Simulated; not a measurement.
Input and command of a plane-wave DFT calculation:

```yaml
crystal:
  lattice:
    - [5.2955389246, 0.0, 0.0]
    - [0.0, 5.2955389246, 0.0]
    - [0.0, 0.0, 3.2274489833]
  atoms:
    - { symbol: Hf, position: [0.2950712338, 0.2951278761, 0.0] }
    - { symbol: Hf, position: [0.70414463, 0.7042012723, 0.0] }
    - { symbol: Hf, position: [0.7952251818, 0.2044122224, 0.5] }
    - { symbol: Hf, position: [0.204298578, 0.7953388262, 0.5] }
    - { symbol: "N", position: [0.0037535023, 0.0, 0.0] }
    - { symbol: "N", position: [0.5123071863, 0.5117208385, 0.5] }
basis:
  ecutwfc: 420
kpoints:
  mp_grid: { grid: [10, 10, 14] }
hamiltonian:
  xc: pbesol
scf:
  occupations: { method: gaussian, width: 0.15 }
output:
  forces: true
  stress: true
  eigenvalues: true
```

```bash
dft run input.yaml --threads 2 --pin off --max-ram 5120MiB --backend cpu --events-out ev --progress --plain --runs-dir out
```

Processor: Intel(R) Xeon(R) Platinum 8488C (Sapphire Rapids), 2 threads, on a host shared with other jobs.

Task: How long does it run, and how much memory does it take?

Result: About 84 s on 2 threads of Intel(R) Xeon(R) Platinum 8488C (Sapphire Rapids), on a shared host, peak memory 1.9 GiB. It solves 69 bands at 416 k points (the mesh reduced by symmetry) with about 1795 plane waves, in 8 SCF iterations.
